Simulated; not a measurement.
# AlP: from supercell energies to defect levels (Cu on the Al site)

All numbers below come from DFT PBE, scalar-relativistic, plane waves, PAW. Settings: 420 eV cutoff, 2×2×2 k-mesh, shifted by half a step, Gaussian smearing of 0.01 eV, collinear spin.

Host crystal, relaxed:

```cif
data_structure
_symmetry_space_group_name_H-M 'P 1'
_symmetry_Int_Tables_number 1
_cell_length_a 3.8943
_cell_length_b 3.8943
_cell_length_c 3.8943
_cell_angle_alpha 60.000
_cell_angle_beta 60.000
_cell_angle_gamma 60.000
_cell_volume 41.76
loop_
_atom_site_label
_atom_site_type_symbol
_atom_site_fract_x
_atom_site_fract_y
_atom_site_fract_z
_atom_site_occupancy
Al1 Al 0.00000 0.00000 0.00000 1
P1 P 0.75000 0.75000 0.75000 1
```

The Cu on the Al site was set at (0.000, 0.000, 0.000) of the host cell, in a supercell of 32 sites (668 Å³), relaxed at fixed cell in each charge q. The host's Kohn–Sham gap is 1.63 eV and its static dielectric constant 10.4 (mean). For each charge: the supercell's free energy over the neutral one with q electrons exchanged at the valence band top, F(q) − F(0) + qE_v; the image-charge term; and the term that aligns the potential far from the defect with the host's.

| q | F(q) − F(0) + qE_v (eV) | image charge (eV) | alignment (eV) |
| --- | --- | --- | --- |
| +1 | -0.100 | 0.229 | 0.006 |
| 0 | 0.000 | 0.000 | 0.000 |
| -1 | 0.273 | 0.229 | -0.076 |

Q: Add the terms and find the levels between neighbouring charges, ε(q/q′) = [A(q′) − A(q)]/(q − q′), with and without the two corrections.

A: A(q): 0.135 eV for +1, 0.000 eV for 0, 0.426 eV for -1.
```csv
level,corrected (eV over E_v),uncorrected (eV)
(+1/0),-0.14,0.10
(0/-1),0.43,0.27
```

As a check, a point charge in a simple cubic cell of this volume has q²αe²/(2εL) = 0.225 q² eV (e² = 14.40 eV Å, α = 2.837, L = 8.74 Å); the shape of the real cell can change it somewhat. The term grows as q², so it pushes donor levels down and acceptor levels up. The program doubts the alignment for q = +1, -1, so levels beside it are uncertain by about that term.

Q: Which of these charges is lowest with the Fermi level at the valence band top, at mid-gap and at the conduction band bottom?

A: The line A(q) + qE_F that lies lowest gives the charge: 0 at E_F = 0.00 eV, -1 at E_F = 0.82 eV, -1 at E_F = 1.63 eV. (+1/0) falls outside this Kohn–Sham gap, so the change of charge isn't reached within it; the real gap is usually wider and may hold a localised level, while a level that comes from a carrier in the host's bands only marks the band edge and moves with it. In charge 0, -1 the cell has partly filled levels, from a carrier spread over the host's bands, a defect level that the small cell broadens into a band, or a degenerate defect level that the symmetric start can't split, so the levels beside it are doubtful. In charge +1 the extra carrier may sit in the host's bands, sampled away from their edge; a term of -0.14 eV would put the level beside it at that edge (it also undoes corrections that don't apply to a spread carrier) and isn't included above. Charges beyond those computed could lie lower near the band edges.

Q: The neutral defect forms at 2.91 eV with atoms taken from and returned to the elements. What are the formation energies at those three Fermi levels, and what share of sites would hold the defect at 1200 K with E_F at mid-gap, if the host still stood at that temperature?

A: E_f = E_f(0) + A(q) + qE_F = 2.91, 2.52, 1.71 eV. In the dilute limit the share is exp(−E_f/k_BT) = exp(−2.521/0.1034) = 2.6×10⁻¹¹, leaving out degeneracy and vibrational entropy. Both elements stand at their elemental potentials, a limit that the host or competing compounds often put out of reach. The small cell and the narrow Kohn–Sham gap leave errors of tenths of an eV or more, which change the share by orders of magnitude.

Cost: 7 of the runs behind this needed 1.9 to 32 s of wall time each (median 5.6 s), on 1 to 4 threads of Arm Neoverse V1 or Intel Xeon Platinum 8488C (Sapphire Rapids), where recorded. For example: PBE single point, 3.9 s on 4 threads; PBE relaxation (3 runs), 28 to 32 s each on 4 threads. Launch command of the longest: `dft run input.yaml --threads 4 --pin off --max-ram 6144MiB --backend cpu --events-out ev --progress --plain --runs-dir out`. The times give a sense of scale, and aren't a controlled comparison. Some machines were shared, so the times are rough. The program was a development build.
